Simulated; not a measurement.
# YSi₂Ru₂: a prediction, then the measurements

These are results of DFT PBEsol, scalar-relativistic, plane waves, PAW, not measurements.

Plane waves to 420 eV, a k mesh through Γ of 12×12×12 on the computed 5-atom cell and Gaussian smearing (0.10 eV); no spin polarisation.

Relaxed structure, symmetry kept:

Space group I4/mmm (No. 139). a = 4.136 Å, b = 4.136 Å, c = 9.507 Å, α = 90.00°, β = 90.00°, γ = 90.00°
```json
{"atom": "Y", "site": "2a", "symmetry": "4/mmm", "x": "0.0000", "y": "0.0000", "z": "0.0000"}
{"atom": "Si", "site": "4e", "symmetry": "4mm", "x": "0.0000", "y": "0.0000", "z": "0.3686"}
{"atom": "Ru", "site": "4d", "symmetry": "-4m2", "x": "0.0000", "y": "0.5000", "z": "0.2500"}
```

| Property | Result |
| --- | --- |
| Space group | I4/mmm (No. 139) |
| Volume per atom | 16.26 Å³ |
| Formation energy from the elements' standard states (uncorrected) | -0.932 eV/atom |
| Kohn–Sham band gap | none (metal) |
| Density of states at the Fermi level | 2.29 states/eV per cell |
| Löwdin character within 0.5 eV of the Fermi level | Ru 4d 50 %, Y 4d 24 %, Si 3p 15 %, unprojected 5 % |
| Bulk modulus | 161 GPa |
| Its pressure derivative | 4.9 |
| Bader charges (e) | Y (1 in the cell) 1.68, Si (2 in the cell) 0.26, Ru (2 in the cell) -1.10 |

**Measured values to compare with.**

“Revealing the intrinsic electronic structure and complex fermiology of YRu2Si2 using angle-resolved photoemission spectroscopy”, 2023, arxiv:2304.07871 quotes, for a bulk crystal of YSi2Ru2: lattice constant a 4.158 ± 0.0006 Å; lattice constant c 9.546 ± 0.002 Å.

Measured lattice constant a of YSi2Ru2: 4.158 Å (quoted in the paper above). This calculation gives 4.136 Å (-0.5 %). Measured lattice constant c of YSi2Ru2: 9.546 Å (quoted in the paper above). This calculation gives 9.507 Å (-0.4 %). The calculation is for 0 K without zero-point motion.

Cost: 9 runs of about 17 core-minutes in all, on Arm Neoverse V1 (shared hosts).